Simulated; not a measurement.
**FeRh: pressure against volume**

FeRh, Pm-3m, a = 3.008 Å. The structure is a COD entry; whether it is the stable form wasn't checked. The program: PBE, PAW, 420 eV, Γ-centred 14×14×14 mesh on 2 atoms, Gaussian smearing 0.10 eV; collinear spin, largest moment 3.2 μB. Symmetry fixes shape and atoms, so the cell is only scaled; pressure is positive in compression.

| V (Å³/atom) | P (GPa) |
| --- | --- |
| 11.979 | 33.63 |
| 12.387 | 23.26 |
| 12.796 | 14.16 |
| 13.204 | 6.48 |
| 13.612 | -0.02 |
| 14.021 | -5.52 |
| 14.429 | -10.10 |
| 14.974 | ? |

Take V0 = 13.612 Å³/atom, count pressures from its P0 = -0.02 GPa, fit the third-order Birch–Murnaghan form to the other rows, and predict the missing pressure.

With the Eulerian strain f = ½[(V0/V)^(2/3) − 1] and y = (P − P0)/[3f(1 + 2f)^(5/2)], the form is the line y = B0 + 1.5 B0 (B0′ − 4) f. Rows (f, y): 0.04447, 203.8; 0.03244, 204.4; 0.02104, 202.7; 0.01025, 200.9; -0.00977, 197.1; -0.01906, 194.3. Means f = 0.01323, y = 200.53; Σ(Δf)² = 0.002986, ΣΔfΔy = 0.4724; the slope is their ratio. y = 198.4 + 158.2 f GPa, so B0 = 198.4 GPa and B0′ = 4 + 2 × (158.2)/(3 × 198.4) = 4.53. At V = 14.974, f = -0.03080, y = 193.53 and P = -15.27 GPa. The run gave -15.00 GPa, so the fit is 0.27 GPa too low, 0.56 % of the span of the series, against an rms of 0.12 GPa on the fitted rows. The row lies outside the fitted range. The points of y bend away from a line: a fourth-order term fitted to them gives P = -15.02 GPa at this row's volume (the line -15.27, the run -15.00).

Only parallel moments were tried here. The moments are parallel here; the real alloy orders antiferromagnetically, with another cell and stiffness.

Cost: 8 runs of about 2.5 core-minutes in all, on Arm Neoverse V1 (shared hosts).